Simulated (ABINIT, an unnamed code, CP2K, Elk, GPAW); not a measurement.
# ScF3: equilibrium volume by level of theory

Space group Pm-3m (No. 221). a = 4.012 Å, b = 4.012 Å, c = 4.012 Å, α = 90.00°, β = 90.00°, γ = 90.00°
```tsv
atom	site	symmetry	x	y	z
Sc	1a	m-3m	0.0000	0.0000	0.0000
F	3d	4/mm.m	0.0000	0.0000	0.5000
```

| rung | level | program and potentials | cutoff (eV) | k mesh | smearing | task | core time | chip | equilibrium volume (Å³/atom) | miss | notes |
| --- | --- | --- | --- | --- | --- | --- | --- | --- | --- | --- | --- |
| GGA | PBEsol | unnamed code, all-electron LAPW, scalar-relativistic | - | 7 × 7 × 7 | fermi-dirac 0.05 | equation of state | 1.9 min | Arm Neoverse V1 | 16.25 | +0.7 % | - |
| LDA | LDA | unnamed code, all-electron LAPW, scalar-relativistic | - | 7 × 7 × 7 | fermi-dirac 0.05 | equation of state | 1.9 min | Arm Neoverse V1 | 15.68 | -2.9 % | - |
| GGA + dispersion | BLYP+D3(zero damping) | GPAW, PAW data sets generated for this functional | 800 | 6 × 6 × 6 | fermi-dirac 0.05 | equation of state | - | Arm Neoverse V1 | 16.62 | +3.0 % | - |
| LDA | LDA | ABINIT, PseudoDojo NC SR LDA v0.4.1 standard | 1143 | 5 × 5 × 5 | fermi-dirac 0.05 | relaxation of cell and atoms | - | Intel Xeon 6975P-C Granite Rapids | 15.65 | -3.0 % | - |
| LDA | LDA | CP2K, GTH_POTENTIALS Sc GTH-PADE-q11, F GTH-PADE-q7; TZVP-MOLOPT-PBE-GTH basis | - | 7 × 7 × 7 | fermi-dirac 0.026 | equation of state | - | Arm Neoverse V1 | 15.68 | -2.9 % | atomic basis |
| GGA + dispersion | BLYP+D4 | GPAW, PAW data sets generated for this functional | 800 | 6 × 6 × 6 | fermi-dirac 0.05 | equation of state | - | Arm Neoverse V1 | 16.55 | +2.5 % | - |
| GGA | BLYP | GPAW, PAW data sets generated for this functional | 800 | 6 × 6 × 6 | fermi-dirac 0.05 | equation of state | - | Arm Neoverse V1 | (a) | ? | - |
| LDA | LDA | GPAW, the program's PAW data sets (release 1.2.1) made for this functional, newer versions | 800 | 6 × 6 × 6 | fermi-dirac 0.05 | equation of state | - | Arm Neoverse V1 | 15.61 | -3.3 % | - |
| LDA | LDA | GPAW, the program's PAW data sets (release 1.2.1) made for this functional | 800 | 6 × 6 × 6 | fermi-dirac 0.05 | equation of state | - | Arm Neoverse V1 | 15.63 | -3.2 % | - |
| LDA | LDA | ABINIT, PseudoDojo NC SR LDA v0.4 stringent | 980 | 5 × 5 × 5 | fermi-dirac 0.05 | relaxation of cell and atoms | - | Intel Xeon Platinum 8259CL Skylake/Cascade Lake | 15.64 | -3.1 % | - |
| LDA | LDA | Elk, all-electron APW+lo, large basis | - | 7 × 7 × 7 | fermi-dirac 0.05 | equation of state | - | AMD EPYC 9R45 Zen 5 | (b) | ? | - |
| GGA | PBEsol | Elk, all-electron APW+lo, large basis | - | 7 × 7 × 7 | fermi-dirac 0.05 | equation of state | - | Arm Neoverse V2 | 16.25 | +0.7 % | - |

Times are single runs on shared hosts, so they are rough; meshes, cutoffs and the tasks' sizes weigh on the time. All rows: no spin polarisation. Smearing widths are in eV. Meshes differ between rows, which moves values too. Meshes are those of the run's cell of 4 atoms unless a note names another. Relaxations start from the cell shown or near it and stop with a little pressure left. Misses use the values as printed. Runs on faulty files, with rough fits or with known faults for this quantity aren't shown. PBE isn't shown for this crystal. No row holds spin-orbit coupling.

Measured: 16.14 Å³/atom (arxiv:1612.02755). The runs are for a static lattice.

Estimate the values left out from the other rows.

(a) 16.91 Å³/atom, miss +4.8 %; (b) 15.69 Å³/atom, miss -2.8 %.
